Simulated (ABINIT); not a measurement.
A run of ABINIT 10.8.3 (patched build) is set up as follows.

run.abi

```
# Datasets: one volume each
ndtset 7
scalecart1 3*0.9795861087
scalecart2 3*0.9864848297
scalecart3 3*0.9932883884
scalecart4 3*1.0000000000
scalecart5 3*1.0066227096
scalecart6 3*1.0131594038
scalecart7 3*1.0196128224

# Pseudopotentials
pp_dirpath "./"
pseudos "Yb.LDA_PW-JTH.xml, S.LDA_PW-JTH.xml"

# Structure
acell 7.585824019 7.585824019 7.585824019
rprim
     0.0000000000     0.7071067812     0.7071067812
     0.7071067812     0.0000000000     0.7071067812
     0.7071067812     0.7071067812     0.0000000000
ntypat 2
znucl 70 16
natom 2
typat 1 2
xred
     0.5000000000     0.5000000000     0.5000000000
     0.0000000000     0.0000000000     0.0000000000

# Plane-wave basis
ecut 20.0
pawecutdg 40.0

# k points
kptopt 1
ngkpt 8 8 8
nshiftk 1
shiftk 0.0 0.0 0.0

# Exchange and correlation
ixc 7

# Bands and occupations
nband 23
occopt 3
tsmear 0.05 eV

# Spin
nsppol 2
spinat
     0.0000000000     0.0000000000     1.0000000000
     0.0000000000     0.0000000000     0.0000000000

# SCF cycle
nstep 100
tolvrs 1.0e-9

# Output
iomode 3
prtwf 0
prtden 0
prteig 0
prtebands 0
enunit 2
```

Potentials or basis: JTH PAW LDA v2.0.

The run is started by

```bash
$ mpirun --bind-to none -np 4 abinit run.abi > log 2>&1
```

Problem. Estimate the equilibrium volume.

Solution. 20.12 Å³/atom (rough: see the caveat).

Problem. Estimate the bulk modulus.

Solution. 86 GPa (rough).

Energy against volume, from the lowest point:
```
volume (Å³/atom)  energy (meV/atom)
          21.498               0.00
          21.955              15.62
          22.413              34.49
          22.870              56.22
          23.327              80.49
          23.785             106.98
          24.242             135.29
```

Caveat: pressures at fixed basis lie under the slope of the energies; the minimum lies near or beyond the end of the volumes run; without U or exact exchange the f levels are misplaced, which can close gaps and shift moments and volumes. The state reached can hang on the start; a lower one may exist.

A run of the LDA equation of state behind this (2 atoms in its input) took 5.1 min on 4 MPI ranks of Arm Neoverse V1. The host was shared with other jobs, which can slow a run.
